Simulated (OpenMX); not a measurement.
**LiO: single point with PBE**

LiO:

```
O Li
1.0
     2.67161    0.00000    0.00000
     0.00000    2.67161    0.00000
     0.00000    0.00000    2.13188
O Li
1 1
Direct
  0.50000 0.50000 0.50000
  0.00000 0.00000 0.00000
```

The cell comes from a database or a generator and needn't be the stable form of this composition.

```json
{
  "Program": "OpenMX 3.8.5",
  "Task": "single point",
  "Functional": "PBE",
  "Potentials or basis": "OpenMX 2013 PBE set, O6.0-s2p2d1, Li8.0-s3p2, grid cutoff 400 Ry",
  "k mesh": "11 × 11 × 13",
  "Occupations": "fermi-dirac, width 0.05 eV",
  "Spin": "no spin polarisation",
  "Mixing scheme": "rmm-diisk",
  "SCF threshold": "1e-08 Ha",
  "Solver": "band",
  "Max SCF cycles": "100"
}
```

```
Pressure               : -0.7 GPa
Band gap on the k mesh : none (metal or under the smearing width)
Mulliken charges       : O -0.37; Li +0.37 e
```

Levels at points of the mesh, in eV from the Fermi level:
| k point | band 1 | band 2 | band 3 | band 4 | band 5 | band 6 | band 7 | band 8 |
| --- | --- | --- | --- | --- | --- | --- | --- | --- |
| (0.00, 0.00, 0.00) | -44.22 | -18.46 | -1.31 | -1.31 | 1.72 | 8.74 | 18.88 | 18.88 |

Run time: 110 s on 1 thread of AMD EPYC 9R45 96-Core Processor (Zen 5), with other jobs on the host, peak memory 0.75 GiB.

Caveat: Mulliken charges move with the basis; the basis of atomic orbitals isn't converged, which shifts pressures, moduli and gaps; an odd number of electrons without spin polarisation forces a metal; a magnetic or distorted state may lie lower.
